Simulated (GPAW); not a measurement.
## NbAgO3: equation of state with PBEsol

Crystal: NbAgO3.

```
CELL_PARAMETERS angstrom
4.02399 0.00000 0.00000
0.00000 4.02399 0.00000
0.00000 0.00000 4.02399
ATOMIC_POSITIONS crystal
Ag 0.50000 0.50000 0.50000
Nb 0.00000 0.00000 0.00000
O 0.00000 0.00000 0.50000
O 0.00000 0.50000 0.00000
O 0.50000 0.00000 0.00000
```

The cell comes from a database or a generator and needn't be the stable form of this composition.

```json
{
  "Program": "GPAW 26.7.0",
  "Task": "equation of state",
  "Functional": "PBEsol",
  "Potentials or basis": "PAW data sets generated in the run's folder for this functional",
  "Cutoff": "800 eV",
  "Basis": "pw",
  "k mesh": "7 × 7 × 7",
  "Occupations": "fermi-dirac, width 0.05 eV",
  "Spin": "no spin polarisation"
}
```

| Quantity | Value |
| --- | --- |
| Equilibrium volume | 12.25 Å³/atom (rough: see the caveat) |
| Bulk modulus | 208 GPa (rough) |

Energy against volume, from the lowest point:
| volume (Å³/atom) | energy (meV/atom) |
| --- | --- |
| 12.250 | 0.00 |
| 12.510 | 3.46 |
| 12.771 | 13.32 |
| 13.032 | 28.93 |
| 13.292 | 49.54 |
| 13.553 | 74.67 |
| 13.814 | 103.83 |

It took 14 min on 1 thread of Intel(R) Xeon(R) Processor @ 2.50GHz (Skylake/Cascade Lake), on a shared host, peak memory 0.5 GiB.

Caveat: the minimum lies near or beyond the end of the volumes run.
